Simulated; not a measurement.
**Settings and field gradients in HgF2 with an F vacancy**

Cell: a supercell of HgF2 (fluorite type, Fm-3m) built from a computed structure from the Materials Project (it need not be an observed phase), with all atoms left at the host's positions.

Space group F-43m (No. 216); a = 11.1127 Å.

| site | Wyckoff | site symmetry | x | y | z |
| --- | --- | --- | --- | --- | --- |
| Hg1 | 16e | .3m | 0.3750 | 0.1250 | 0.3750 |
| Hg4 | 16e | .3m | 0.8750 | 0.8750 | 0.6250 |
| F9 | 24f | 2.mm | 0.0000 | 0.7500 | 0.0000 |
| F15 | 4c | -43m | 0.2500 | 0.2500 | 0.2500 |
| F16 | 4a | -43m | 0.5000 | 0.0000 | 0.5000 |
| F17 | 24g | 2.mm | 0.7500 | 0.0000 | 0.7500 |
| F23 | 4b | -43m | 0.0000 | 0.5000 | 0.0000 |

One atom of each set is listed; the run and its k-mesh use a cell of 23 atoms with edges of 7.86, 7.86, 7.86 Å.

Reference run. The numbers come from a DFT calculation (PBE, plane waves and PAW, scalar-relativistic, 420 eV cutoff, Γ-centred 3×3×3 k-points, Fermi–Dirac smearing 0.01 eV, cell charge +1).

It gives V_zz (10²¹ V/m²) Hg4 11.20 (η 0.00), F17 -2.14 (η 0.94), among others. Each of these runs changes the input as listed (caps on SCF iterations aside):

A. scf.occupations: {method: fermi_dirac, width: 0.01} → {method: gaussian, width: 1.0}
B. hamiltonian.pseudopotentials: {kind: paw} → {kind: nc, accuracy: standard}; basis.ecutwfc: not typed → 36.7 Ry

Problem. Which of these changes matter for the gradients?

Solution. 

```tsv
run	Hg4 V_zz (η)	F17 V_zz (η)	largest change of a gradient tensor, all atoms	note
A	10.39 (0.00)	1.83 (0.93)	0.81	converged; on F17 the largest value lies along another axis
B	–	–	–	refused: output.efg without hamiltonian.pseudopotentials.kind: paw|paw_fr|all_electron or hamiltonian.pseudopotentials.kind: all_electron — the all-electron EFG reconstruction …
```

Run A moves a gradient tensor by up to 0.81, on Hg4 (V_zz from 11.20 to 10.39); against its own size the tensor moves most on Hg1 among sites above 0.3 (by 0.44, V_zz from -0.58 to -0.14). Run A holds a smearing of electronvolts, so its numbers aren't properties of the crystal.

On the reference run: The defect repeats with the cell of 23 atoms, so it feels its images: sites between two images don't show the values beside a lone defect, and zeros or small values of η there can come from the images' arrangement. A uniform background compensates the cell's charge. Spin–orbit coupling is left out, which by the program's warning shifts gradients at and beside heavy atoms such as Hg by some per cent, and by up to a factor of two. With a gap of 0.5 eV on this mesh, small gradients can still move by 0.1 × 10²¹ V/m² or more as the k-mesh gets denser. The neighbours have not yet relaxed around the defect (largest force 0.72 eV/Å), so a real crystal will differ.
